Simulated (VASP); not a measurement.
The system is Bi2Te2Se.

```
Bi Te Se
1.0
     2.16097    1.24764   10.58557
    -2.16097    1.24764   10.58557
     0.00000   -2.49527   10.58557
Bi Te Se
2 2 1
Direct
  0.39172 0.39172 0.39172
  0.60828 0.60828 0.60828
  0.78040 0.78040 0.78040
  0.21960 0.21960 0.21960
  0.00000 0.00000 0.00000
```

The cell is a database's computed one.

Base run:

```yaml
Program: VASP 6.6.1
Functional: PBE
Potentials_or_basis: VASP PAW PBE potentials, release 64 (Bi_d, Te, Se)
Cutoff: 520 eV
k_mesh: 8 × 8 × 8
Occupations: gaussian, width 0.02 eV
Spin: no spin polarisation
```

Its results: band gap on the k mesh 0.46 eV, direct.

Question: The run is repeated on the same cell with these changes: functional from PBE to TB-mBJ. What comes out?

Answer: Band gap on the k mesh 0.95 eV, direct.

Caveats: spin-orbit coupling is left out, which as a rule narrows the gap of such compounds by several tenths of an eV.

Wall time of the runs with 5 atoms in the input: PBE band structure, 19 min; TB-mBJ band structure, 56 min. They ran on 2 MPI ranks of Intel Xeon 6975P-C (Granite Rapids). This isn't a like-for-like benchmark. The hosts were shared, so the times are rough.
